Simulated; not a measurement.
Relaxing LiH3O2

These are results of DFT r2SCAN, scalar-relativistic, plane waves, PAW, not measurements. Cutoff 500 eV, Γ-centred k mesh, Gaussian smearing, no spin polarisation in the final step.

A relaxed cell is given with its space group left out.

```
CELL_PARAMETERS angstrom
3.67009 -4.11317 0.00000
3.67009 4.11317 0.00000
-1.07395 0.00000 2.97160
ATOMIC_POSITIONS crystal
Li 0.15249 0.84751 0.00000
Li 0.84751 0.15249 0.00000
H 0.25590 0.51952 0.35885
H 0.48048 0.74410 0.64115
H 0.51952 0.25590 0.35885
H 0.74410 0.48048 0.64115
H 0.23722 0.23722 0.82020
H 0.76278 0.76278 0.17980
O 0.29331 0.70669 0.50000
O 0.70669 0.29331 0.50000
O 0.21492 0.21492 0.10445
O 0.78508 0.78508 0.89555
```

Formation energies are uncorrected and refer to the elements' standard structures at the same level (H₂, O₂ as molecules).

Question: What space group does it have?

Answer: C2/m (No. 12). Conventional cell: a = 7.340 Å, b = 8.226 Å, c = 3.160 Å, β = 109.9°. Li is coordinated by 4 O at 1.95–1.96 Å; around H on Wyckoff site j (4 atoms of the primitive cell) lie 1 O at 1.00 Å; H on Wyckoff site i (2 atoms of the primitive cell) is coordinated by 1 O at 0.97 Å; O on Wyckoff site h (2 atoms of the primitive cell) is coordinated by 2 H at 1.00 Å.

Question: What is its formation energy per atom?

Answer: -1.361 eV/atom.

Question: Is it a metal?

Answer: No, the gap on the 8×4×4 mesh is 5.47 eV.

The final run used a 8×4×4 mesh on its 12-atom cell and 0.02 eV smearing. No dispersion correction is applied, so the spacing between layers, chains or molecules is poorly fixed, and with it the volume and density.

Cost: 2 runs of about 3.6 core-minutes in all, on Arm Neoverse V1 (shared hosts).